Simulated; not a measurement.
## Two states of MnCO$_{3}$

```
Mn C O
1.0
     2.37226    1.36963    5.18289
    -4.74452    2.73926   10.36579
     0.00000   -2.73925    5.18289
Mn C O
4 4 12
Direct
  0.00000 0.00000 0.00000
  0.00000 0.50000 0.00000
  0.50000 0.25000 0.50000
  0.50000 0.75000 0.50000
  0.25000 0.12500 0.25000
  0.25000 0.62500 0.25000
  0.75000 0.37500 0.75000
  0.75000 0.87500 0.75000
  0.51950 0.49025 0.25000
  0.51950 0.99025 0.25000
  0.25000 0.25975 0.98050
  0.25000 0.75975 0.98050
  0.98050 0.12500 0.51950
  0.98050 0.62500 0.51950
  0.48050 0.00975 0.75000
  0.48050 0.50975 0.75000
  0.75000 0.24025 0.01950
  0.75000 0.74025 0.01950
  0.01950 0.37500 0.48050
  0.01950 0.87500 0.48050
```

Level: PBE, with U = 7.61 eV and J = 0.58 eV on Mn d (all-electron-ortho-atomic projectors); 420 eV; 5×3×5 Γ-centred mesh; fermi-dirac occupations (width 0.1 eV); the program, fixed geometry.

State A: Mn1 up, Mn2 down, Mn3 up, Mn4 down (collinear spin). State B: Mn1 up, Mn2 up, Mn3 down, Mn4 down (collinear spin).

Question: Which state is lower, and how do they differ?

Answer: They are level within 1 meV an atom.

```
state  free energy (meV/atom)  largest moment in a small sphere (μB)  net moment (μB/cell)  gap on mesh (eV)  pressure (GPa)  largest force (eV/Å)
    A                     0.5                                   4.31                  0.00              4.39            11.7                  0.57
    B                     0.0                                   4.30                  0.00              4.52            11.7                  0.57
```

Origin: a database entry at a rescaled volume. Caveats: an odd or shifted mesh can miss the band edges, so this level's true gap may be smaller; atoms or cell far from equilibrium.

Run times: of two timed runs behind this (inputs of 20 atoms), the shorter took 56 s of wall time and the longer 57 s, on 4 threads (processor not recorded). The program was a development build.
